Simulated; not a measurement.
**TiMo under changes of volume**

One of the cells (15.989 Å³/atom); the others are scaled copies at fixed shape and fractional positions:

```
CELL_PARAMETERS angstrom
1.59357 -2.36042 0.00000
1.59357 2.36042 0.00000
0.00000 0.00000 4.25072
ATOMIC_POSITIONS crystal
Mo 0.00000 0.00000 0.00000
Ti 0.50000 0.50000 0.50000
```

The cell comes from a database or a generator and needn't be the stable form of this composition.

```yaml
Program: an electronic-structure code
Functional: LDA
Potentials_or_basis: built-in PAW
Cutoff: "420 eV (not typed: the program's choice for these potentials)"
k_mesh: 10 × 10 × 6
Occupations: fermi-dirac, width 0.05 eV
Spin: no spin polarisation
```

```tsv
volume (Å³/atom)	energy over the lowest point (meV/atom)	pressure (GPa)
15.030	0.00	-0.6
15.350	5.55	-4.6
15.669	18.62	-8.2
15.989	38.47	-11.4
16.309	64.45	-14.4
16.629	?	?
16.948	132.39	-19.4
```

Problem. What does the run at 16.629 Å³/atom give?

Solution. Energy over the lowest point 95.93 meV/atom; pressure -17.0 GPa.

Worked out: A Birch-Murnaghan fit of order 3 (a polynomial in V^(-2/3)) to the other rows has its minimum at 14.97 Å³/atom, just outside them, with B0 = V·E''(V) = 199 GPa and B' = 3.8 at fixed shape and positions, which overstates the stiffness. It gives 95.98 meV/atom at 16.629 Å³/atom, against the run's 95.93, and -dE/dV = -17.1 GPa, against -17.0.

Energies are extrapolated to zero smearing.

Caveats: the PAW data sets come from PBE, with cores solved anew for the run's functional, which leaves a small shift of forces and pressure.

Run times: 7 timed runs behind this (LDA single point; inputs of 2 atoms) needed 3.4 to 4.4 s of wall time each (median 3.6 s), on one thread of Intel Xeon at 2.3 GHz. Launch command: `dft run input.yaml --threads 1 --pin off --max-ram 3584MiB --backend cpu --events-out ev --progress --plain --runs-dir out`. The hosts were shared, so the times are rough. The program was a development build.
